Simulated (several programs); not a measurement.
What each method gives for ZnCdSeS (P3m1)

ZnCdSeS (P3m1) from a database of computed structures, relaxed with r2SCAN in the unnamed code, was computed with several methods. Space group P3m1 (No. 156), trigonal; a = 4.043 Å, c = 6.773 Å in the conventional setting, 23.97 Å³ an atom. Zn is surrounded by 3 S at 2.43 Å and 1 Se at 2.45 Å; Cd is surrounded by 1 S at 2.53 Å and 3 Se at 2.59 Å; Se is surrounded by 1 Zn at 2.45 Å and 3 Cd at 2.59 Å; S is surrounded by 3 Zn at 2.43 Å and 1 Cd at 2.53 Å. Calculated for a static, non-magnetic cell.

```yaml
crystal:
  lattice:
    - [4.04293, 0.00000, 0.00000]
    - [-2.02147, 3.50128, 0.00000]
    - [0.00000, 0.00000, 6.77304]
  atoms:
    - { symbol: Zn, position: [0.33333, 0.66667, 0.99046] }
    - { symbol: Cd, position: [0.00000, 0.00000, 0.51828] }
    - { symbol: Se, position: [0.33333, 0.66667, 0.35146] }
    - { symbol: S, position: [0.00000, 0.00000, 0.89180] }
```

Gaps and times are for a single point on this cell; volume and bulk modulus come from each method's own relaxation or energy curve at fixed shape, which is too stiff where a cell has free coordinates or axes. Times are rough, from shared hosts (Arm Neoverse V1). Each method has its own mesh and cell size. A dagger marks a closed or tiny gap in a crystal that DFT finds insulating: a failure of the method or a wrong SCF state. A double dagger marks a value from a curve with shape and coordinates held. PM6 (MOPAC), PM7 (MOPAC), GFN1-xTB (tblite), GFN2-xTB (tblite) treat a cluster of cells at its zone centre, which samples few k points: where these miss a band edge, the gap comes out too large for that reason alone. Gaps from k meshes are read at a limited set of points (mesh, symmetry points, PBE's band edges), so each method's own least gap may be somewhat smaller. Force fields have no electrons; where one was fitted to this phase, its volume and modulus reflect the fit. xTB and the PM methods were fitted mostly to molecules, and can miss a solid's gap by electronvolts. Minimal bases can be far off for gaps. GLLB-SC's gap includes the derivative discontinuity. d marks a direct gap, i an indirect one (no mark: not told apart), a dash a value that wasn't computed or didn't pass its checks.

```json
{"method": "PBEsol", "kind": "semilocal", "gap (eV)": "–", "own volume (Å³/atom)": "23.42", "bulk modulus (GPa)": "–", "atoms computed": "4", "processor time": "–"}
{"method": "CdTeZnSeHgS0.sw (LAMMPS)", "kind": "force field", "gap (eV)": "–", "own volume (Å³/atom)": "23.60", "bulk modulus (GPa)": "69‡", "atoms computed": "4", "processor time": "–"}
{"method": "light PBE (260 eV and a coarse mesh)", "kind": "light plane-wave", "gap (eV)": "0.69 d", "own volume (Å³/atom)": "–", "bulk modulus (GPa)": "–", "atoms computed": "4", "processor time": "3.7 s"}
{"method": "GFN1-xTB (tblite)", "kind": "tight binding", "gap (eV)": "0.00†", "own volume (Å³/atom)": "26.03‡", "bulk modulus (GPa)": "42‡", "atoms computed": "cluster", "processor time": "–"}
{"method": "GFN2-xTB (tblite)", "kind": "tight binding", "gap (eV)": "1.01", "own volume (Å³/atom)": "25.41‡", "bulk modulus (GPa)": "34‡", "atoms computed": "cluster", "processor time": "–"}
{"method": "PM7 (MOPAC)", "kind": "semi-empirical", "gap (eV)": "3.68", "own volume (Å³/atom)": "25.73‡", "bulk modulus (GPa)": "108‡", "atoms computed": "cluster", "processor time": "–"}
{"method": "PM6 (MOPAC)", "kind": "semi-empirical", "gap (eV)": "1.86", "own volume (Å³/atom)": "–", "bulk modulus (GPa)": "–", "atoms computed": "cluster", "processor time": "–"}
{"method": "PBE/SZV (CP2K)", "kind": "small basis", "gap (eV)": "0.97 d", "own volume (Å³/atom)": "24.87‡", "bulk modulus (GPa)": "68‡", "atoms computed": "4", "processor time": "–"}
{"method": "PBE", "kind": "semilocal", "gap (eV)": "0.66 d", "own volume (Å³/atom)": "24.73", "bulk modulus (GPa)": "55‡", "atoms computed": "4", "processor time": "–"}
{"method": "LDA", "kind": "semilocal", "gap (eV)": "0.42 d", "own volume (Å³/atom)": "–", "bulk modulus (GPa)": "–", "atoms computed": "4", "processor time": "–"}
{"method": "PBE/DZVP (CP2K)", "kind": "small basis", "gap (eV)": "0.64 d", "own volume (Å³/atom)": "24.99‡", "bulk modulus (GPa)": "55‡", "atoms computed": "4", "processor time": "–"}
{"method": "PBE/single zeta (GPAW)", "kind": "small basis", "gap (eV)": "0.57 d", "own volume (Å³/atom)": "–", "bulk modulus (GPa)": "–", "atoms computed": "4", "processor time": "–"}
{"method": "r2SCAN", "kind": "semilocal", "gap (eV)": "1.15 d", "own volume (Å³/atom)": "23.97", "bulk modulus (GPa)": "63‡", "atoms computed": "4", "processor time": "–"}
{"method": "GLLB-SC (GPAW)", "kind": "model potential", "gap (eV)": "1.54", "own volume (Å³/atom)": "–", "bulk modulus (GPa)": "–", "atoms computed": "4", "processor time": "–"}
{"method": "PBE+SOC", "kind": "semilocal", "gap (eV)": "0.55 d", "own volume (Å³/atom)": "–", "bulk modulus (GPa)": "–", "atoms computed": "4", "processor time": "–"}
{"method": "PBE0", "kind": "hybrid", "gap (eV)": "2.29 d", "own volume (Å³/atom)": "–", "bulk modulus (GPa)": "–", "atoms computed": "4", "processor time": "–"}
{"method": "HSE06", "kind": "hybrid", "gap (eV)": "1.66 d", "own volume (Å³/atom)": "–", "bulk modulus (GPa)": "–", "atoms computed": "4", "processor time": "–"}
```

Against HSE06 (1.66 eV) and with closed or daggered gaps left aside, the nearest gap at the points sampled is that of GLLB-SC (GPAW) (-0.12 eV) and the farthest that of PM7 (MOPAC) (+2.02 eV). HSE06 is only a yardstick of convenience, and nearness to it can be luck.

Volumes against r2SCAN's: PBEsol -2.3 %, CdTeZnSeHgS0.sw (LAMMPS) -1.5 %, PBE +3.2 %.

Only the rows marked +SOC include spin-orbit coupling.
